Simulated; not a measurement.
# LaSb: convergence with scf exx energy threshold

Crystal: LaSb.

```
CELL_PARAMETERS angstrom
0.00000 3.24500 3.24500
3.24500 0.00000 3.24500
3.24500 3.24500 0.00000
ATOMIC_POSITIONS crystal
La 0.00000 0.00000 0.00000
Sb 0.50000 0.50000 0.50000
```

| Item | Value |
| --- | --- |
| Program | unnamed code |
| Task | convergence study |
| Functional | PBE0 |
| Potentials or basis | built-in PAW |
| Cutoff | 420 eV (not typed: the program's choice for these potentials) |
| k mesh | 4 × 4 × 4 |
| Occupations | methfessel-paxton, width 0.05 eV |
| Spin | no spin polarisation |

These are the settings of the first run; the series varies scf exx energy threshold, with any setting tied to it.

Hardware: 2 threads of Arm Neoverse V2 (shared host).

| scf exx energy threshold | energy less the tightest run, at zero smearing (meV/atom) | pressure (GPa) | SCF cycles | CPU time (s) | peak memory (GiB) |
| --- | --- | --- | --- | --- | --- |
| 0.01 | 0.18 | 1.26 | 21 | 26 | 0.91 |
| 0.001 | 0.00 | 1.16 | 21 | 28 | 0.91 |
| 0.0001 | 0.00 | 1.16 | 21 | 28 | 0.91 |
| 1e-05 | 0.00 | 1.17 | 23 | 30 | 0.9 |
| 1e-06 | 0.00 | 1.16 | 30 | 36 | 0.91 |
| 1e-07 | 0.00 | 1.16 | 36 | 38 | 0.91 |

Against the tightest run, the energy stays within 1 meV/atom from 0.01 on; the pressure stays within 0.1 GPa from 0.01 on. The tightest run that finished is the yardstick and may itself not be fully converged.

Caveat, for the tightest run too: the magnetic or orbital state may not be the lowest; the PAW data sets come from PBE, with cores solved anew for the run's functional, which leaves a small shift of forces and pressure; the thresholds are loose for stress.
